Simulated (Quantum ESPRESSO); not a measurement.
CeO2:

```
CELL_PARAMETERS angstrom
0.00000 2.70365 2.70365
2.70365 0.00000 2.70365
2.70365 2.70365 0.00000
ATOMIC_POSITIONS crystal
Ce 0.00000 0.00000 0.00000
O 0.75000 0.75000 0.75000
O 0.25000 0.25000 0.25000
```

Base run:

| Property | Result |
| --- | --- |
| Program | Quantum ESPRESSO 7.5 |
| Functional | LDA |
| Potentials or basis | SSSP 1.3 efficiency PBE |
| Cutoff | 748 eV |
| Density cutoff | 5987 eV |
| k mesh | 9 × 9 × 9 |
| Occupations | fermi-dirac, width 0.05 eV |
| Spin | collinear spin, ferromagnetic start |
| Starting moments | [1.0, 0.0, 0.0] μB |

Its results: band gap on the k mesh 2.00 eV, indirect (least direct gap 2.06 eV); pressure -4.3 GPa; net moment 0.00 μB per cell.

The run is repeated on the same cell with these changes: functional from LDA to PBEsol. What comes out?

Band gap on the k mesh 2.02 eV, indirect (least direct gap 2.08 eV); pressure -0.3 GPa; net moment 0.00 μB per cell.

PBEsol binds less tightly than LDA, so the same cell stands under more pressure.

Caveats: the potentials were made for another functional, which shifts forces and pressure; the magnetic or orbital state may not be the lowest; spin-orbit coupling is left out, which moves the levels of the heavy elements; without U or exact exchange the f levels are misplaced, which can shift volumes; an odd mesh through Γ misses points on the zone boundary, where band edges often lie (some runs).

Not every run made on this cell is shown here.

Wall time of the runs with 3 atoms in the input: PBEsol single point, 82 s on 2 MPI ranks of Arm Neoverse V2; LDA band structure, 2.5 min on one thread of Intel Xeon Platinum 8488C (Sapphire Rapids). The times give a sense of scale, and aren't a controlled comparison. The hosts were shared, so the times are rough.
